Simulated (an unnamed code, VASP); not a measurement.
Two plane-wave programs on ZrO2

```
Zr O
1.0
     5.22470    0.00000    0.00000
     0.00000    5.03399    0.00000
     0.00000    0.00000    5.04293
Zr O
4 8
Direct
  0.53000 0.73300 0.25000
  0.47000 0.26700 0.75000
  0.03000 0.26700 0.25000
  0.97000 0.73300 0.75000
  0.72900 0.46300 0.50000
  0.27100 0.53700 0.00000
  0.22900 0.53700 0.50000
  0.77100 0.46300 0.00000
  0.86100 0.93200 0.39400
  0.13900 0.06800 0.89400
  0.36100 0.06800 0.39400
  0.63900 0.93200 0.89400
```

Change from the starting cell: volume scaled by 0.98.

Alike in both runs: task single point; functional PBE; k mesh 5 × 5 × 5; occupations fermi-dirac, width 0.05 eV; no spin polarisation.

|  | VASP | unnamed code |
| --- | --- | --- |
| version | VASP 6.6.1 | unnamed code |
| potentials or method | VASP PAW PBE potentials, release 64 (Zr_sv, O) | unnamed-code PAW |
| plane-wave cutoff (eV) | 520 | 420 |
| valence electrons in the cell | 96 | 96 |

```tsv
	VASP	unnamed code	unnamed code less VASP
gap on the k mesh at the Fermi level (eV)	3.96	3.96	+0.006
least direct gap on the mesh (eV)	4.14	4.15	+0.007
pressure (GPa)	11.9	11.6	-0.38
largest component of the traceless stress (GPa)	0.57	0.62	+0.046
rms of the force components (eV/Å)	0.128	0.128	-0.0004
```

Atom by atom the forces differ by 0.006 eV/Å (rms over components). The functional is the same, so the differences come from potentials, cutoffs and numerics.

Caveats: an odd mesh through Γ misses points on the zone boundary, where band edges often lie (VASP); odd divisions of the mesh miss points on the zone boundary, where band edges often lie, so the gap on the mesh can be too wide (unnamed code); the pressure holds a Pulay correction of +0.7 GPa for the finite cutoff (unnamed code).

How long it took:

|  | VASP | unnamed code |
| --- | --- | --- |
| wall time | not given | 5.7 s |
| run on | 1 core | 4 threads |
| processor | Intel Xeon 6975P-C (Granite Rapids) | Arm Neoverse V1 |
| launch command | `mpirun -np 1 vasp_std > vasp.out` | `dft run input.yaml --threads 4 --pin off --max-ram 11264MiB --backend cpu --events-out ev --progress --plain --runs-dir out` |

Each run was timed once on a host shared with other jobs, which can slow it. A time includes anything else that the run computed. The unnamed code was a development build. These times show the scale of the cost.
